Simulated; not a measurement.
# Energy landscape near a NbRu structure

The calculation used DFT PBE, scalar-relativistic, plane waves, PAW.

Cutoff 420 eV; k points 14×14×12 on the computed 2-atom cell (Γ-centred); Gaussian smearing, width 0.10 eV; no spin polarisation.

Reference cell:

```xyz
2
Lattice="3.0000 0.0000 0.0000 0.0000 3.0000 0.0000 0.0000 0.0000 3.3800" Properties=species:S:1:pos:R:3 pbc="T T T"
Nb    0.0000    0.0000    0.0000
Ru    1.5000    1.5000    1.6900
```

Each variant moves atoms of this cell by the vectors given, if any (Å), and then applies a symmetric strain (tensor components, Cartesian axes). The reference cell isn't relaxed at this level. Energies are per atom at zero smearing, counted from the reference cell. Pressure is positive in compression.

1. strain (xx yy zz yz xz xy, %) -0.56 -0.56 5.44 0.00 0.00 0.00
2. strain (xx yy zz yz xz xy, %) -0.93 -0.93 2.07 0.00 0.00 0.00
3. strain (xx yy zz yz xz xy, %) -1.08 -1.08 1.92 0.00 0.00 0.00
4. strain (xx yy zz yz xz xy, %) -0.77 -0.77 -3.77 0.00 0.00 0.00
5. strain (xx yy zz yz xz xy, %) -0.95 -0.95 -9.95 0.00 0.00 0.00
6. strain (xx yy zz yz xz xy, %) -1.01 -1.01 1.99 0.00 0.00 0.00
7. strain (xx yy zz yz xz xy, %) -1.75 -1.75 1.25 0.00 0.00 0.00
8. strain (xx yy zz yz xz xy, %) -5.91 -5.91 0.09 0.00 0.00 0.00
9. strain (xx yy zz yz xz xy, %) 4.06 4.06 2.56 0.00 0.00 0.00

The reference cell has pressure 12.98 GPa, largest force 0.000 eV/Å and gap none (metal).

| variant | ΔE (meV/atom) | P (GPa) | largest force (eV/Å) | gap on mesh (eV) | space group |
| --- | --- | --- | --- | --- | --- |
| 1 | ? | ? | ? | ? | ? |
| 2 | ? | ? | ? | ? | ? |
| 3 | 9.6 | 13.62 | 0.00 | 0 | P4/mmm |
| 4 | ? | ? | ? | ? | ? |
| 5 | 390.2 | 58.51 | 0.00 | 0 | P4/mmm |
| 6 | 7.1 | 13.05 | 0.00 | 0 | P4/mmm |
| 7 | 40.9 | 19.70 | 0.00 | 0 | P4/mmm |
| 8 | 373.4 | 56.36 | 0.00 | 0 | P4/mmm |
| 9 | 3.9 | -11.47 | 0.00 | 0 | P4/mmm |

Problem. Give the withheld rows.

Solution.
| variant | ΔE (meV/atom) | P (GPa) | largest force (eV/Å) | gap on mesh (eV) | space group |
| --- | --- | --- | --- | --- | --- |
| 1 | -8.7 | 1.92 | 0.00 | 0 | P4/mmm |
| 2 | 4.0 | 12.32 | 0.00 | 0 | P4/mmm |
| 4 | 108.3 | 30.33 | 0.00 | 0 | P4/mmm |

Cost: 10 timed runs behind this (PBE single point; inputs of 2 atoms) took 6.4 to 14 s of wall time each (median 11 s), on one thread (processor not recorded). The program was a development build.
